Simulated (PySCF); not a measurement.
A run of PySCF 2.14.0 is set up as follows.

Contents of run.py:

```python
import json
import numpy as np
from pyscf.pbc import gto, scf, dft, df

cell = gto.Cell()
cell.a = '''
  3.9800000000    0.0000000000    0.0000000000
  0.0000000000    3.9800000000    0.0000000000
  0.0000000000    0.0000000000    3.9800000000'''
cell.atom = '''
Tl   0.0000000000    0.0000000000    0.0000000000
Br   1.9900000000    1.9900000000    1.9900000000'''
cell.unit = 'A'
cell.basis = {'Br': 'DZVP-MOLOPT-SR-GTH-q7', 'Tl': 'DZVP-MOLOPT-SR-GTH-q13'}
cell.pseudo = {'Br': 'GTH-PBE-q7', 'Tl': 'GTH-PBE-q13'}
cell.ke_cutoff = 101  # hartree
cell.exp_to_discard = 0.02
cell.precision = 1e-08
cell.space_group_symmetry = True
cell.symmorphic = False
cell.max_memory = 5880  # MB
cell.verbose = 4
cell.build()

res = {}
kpts = cell.make_kpts([7, 7, 7], space_group_symmetry=True, time_reversal_symmetry=True)
cell.space_group_symmetry = False  # the mesh holds the operations; no search on the supercells of the integral code
mf = dft.KRKS(cell, kpts, xc='pbesol')
mf = mf.multigrid_numint()
mf = mf.smearing(sigma=0.00183747, method='fermi')  # hartree
mf.conv_tol = 1e-07
mf.max_cycle = 60

mf.kernel()
res.update(converged=bool(mf.converged), e_tot=mf.e_tot, nelec=cell.nelectron, nao=cell.nao, mesh=list(map(int, cell.mesh)), a=cell.lattice_vectors().tolist(), coords=cell.atom_coords().tolist(),
           mo_energy=[np.real(x).tolist() for x in mf.mo_energy], mo_occ=[np.real(x).tolist() for x in mf.mo_occ])
res.update(e_free=mf.e_free, e_zero=mf.e_zero)
res.update(kpts=kpts.kpts_scaled_ibz.tolist(), weights=kpts.weights_ibz.tolist())
res['parts'] = {k: float(np.real(v)) for k, v in mf.scf_summary.items() if np.isscalar(v)}
json.dump(res, open('results.json', 'w'))
if not mf.converged:
    raise SystemExit('SCF not converged')

print('levels (eV)')
for i, kp in enumerate(res['kpts'][:40]):
    print('k %7.4f %7.4f %7.4f  ' % tuple(kp), ' '.join('%.3f' % (x * 27.211386) for x in res['mo_energy'][i][:15]))

mf = mf.to_khf()  # unfold to the whole mesh
kpts = mf.kpts
# Mulliken populations
dm, s = np.asarray(mf.make_rdm1()), np.asarray(mf.get_ovlp())
sites = cell.aoslice_by_atom()[:, 2:]
tot = np.einsum('kij,kji->i', dm, s).real / len(kpts)
res['mulliken'] = [cell.atom_charge(i) - tot[a0:a1].sum() for i, (a0, a1) in enumerate(sites)]
print('Mulliken charges', np.round(res['mulliken'], 5))

# density of states, Gaussians of 0.15 eV
e = np.asarray(mf.mo_energy).real.reshape(1, -1) * 27.211386
ef = mf.get_fermi()
ef = np.max(ef) * 27.211386
x = np.arange(-15, 10.01, 0.1) + round(ef, 1)
dos = np.exp(-((x[:, None, None] - e) / 0.15) ** 2 / 2).sum(-1).T / (0.15 * np.sqrt(2 * np.pi) * len(kpts)) * 2
res.update(dos_e=x.tolist(), dos=dos.tolist())
for a, b in zip(x[::5], dos.T[::5]):
    print('%8.2f' % a, ' '.join('%9.4f' % y for y in b))

# density on a uniform mesh
grids = dft.gen_grid.UniformGrids(cell)
grids.mesh = [21, 21, 21]
grids.build()
ni = dft.numint.KNumInt()
rho = [ni.get_rho(cell, x, grids, kpts) for x in [dm]]
np.save('rho.npy', np.reshape(rho, (-1, *grids.mesh)))
res['done'] = True
json.dump(res, open('results.json', 'w'))
```

Potentials or basis: DZVP-MOLOPT-SR/GTH-PBE (potentials made for PBE).

The run is started by

```sh
$ OMP_NUM_THREADS=4 python -u run.py > log
```

(1) Estimate the Mulliken charges.

(2) Estimate the band gap on the k mesh.

Answers

(1) Tl +0.28; Br -0.28 e.

(2) 2.16 eV, direct.

Caveat: spin-orbit coupling is left out, which as a rule narrows the gap of such compounds by several tenths of an eV; an odd mesh through Γ misses points on the zone boundary, where band edges often lie; the basis of atomic orbitals isn't converged, which shifts pressures, moduli and gaps.

Time and hardware: a run of the PySCF calculation behind this (2 atoms in its input) took 65 s of wall time on 4 threads of Intel Xeon at 2.5 GHz (Skylake/Cascade Lake). The host was shared with other jobs, which can slow a run.
